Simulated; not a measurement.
# NMR crystallography of LuVO4: given against relaxed positions

Start: an entry of the Crystallography Open Database (COD) (the cell was measured well above room temperature).

Space group I4_1/amd:1 (No. 141); a = 7.0265, c = 6.2423 Å.

| site | Wyckoff | site symmetry | x | y | z |
| --- | --- | --- | --- | --- | --- |
| Lu | 4a | -4m2 | 0.0000 | 0.5000 | 0.2500 |
| V | 4b | -4m2 | 0.0000 | 0.0000 | 0.5000 |
| O | 16h | .m. | 0.0000 | 0.1868 | 0.3300 |

One atom of each set is listed; the run and its k-mesh use a cell of 12 atoms with edges of 5.87, 5.87, 5.87 Å.

All values are calculated (DFT, PBE, plane waves and PAW, scalar-relativistic, 420 eV cutoff, Γ-centred 5×5×5 k-points, Fermi–Dirac smearing 0.02 eV), not measured.

The largest force at the start is 1.2 eV/Å. Relaxing the ions at fixed cell moves them by 0.033 Å at most (atom 7, O) and 0.027 Å rms. End positions:

Lu (0.0000, 0.5000, 0.2500)
V (0.0000, 0.0000, 0.5000)
O (0.0000, 0.1876, 0.3247)

| site | moved (Å) | first shell before | first shell after | V_zz before (10²¹ V/m²) | η before |
| --- | --- | --- | --- | --- | --- |
| Lu | 0.000 | 8 O at 2.26–2.44 Å | 8 O at 2.24–2.42 Å | 13.93 | 0.00 |
| V | 0.000 | 4 O at 1.69 Å | 4 O at 1.71 Å | -2.76 | 0.00 |
| O | 0.033 | 1 V at 1.69 Å | 1 V at 1.71 Å | -2.07 | 0.64 |

Problem. How do the gradients change?

Solution. 

| site | V_zz after | η after | change of V_zz |
| --- | --- | --- | --- |
| Lu | 14.23 | 0.00 | +0.30 |
| V | -3.39 | 0.00 | -0.63 |
| O | -1.99 | 0.86 | +0.08 |

The largest change of V_zz is on V, from -2.76 to -3.39. In per cent, |V_zz| changes by +2 on Lu, +23 on V, -4 on O (all sites that start above 0.5). Where |V_zz| stays above 0.1, η moves most on O, from 0.64 to 0.86.

Without spin–orbit coupling the gradients at and beside Lu can be off by some per cent, at some sites by more.

Run times: of two timed runs behind this (inputs of 12 atoms), the shorter took 24 s of wall time and the longer 79 s, on one thread of Arm Neoverse V2. Launch command: `dft run input.yaml --threads 1 --pin off --max-ram 2560MiB --backend cpu --events-out ev --progress --plain --runs-dir out`. The hosts were shared, so the times are rough. The program was a development build.
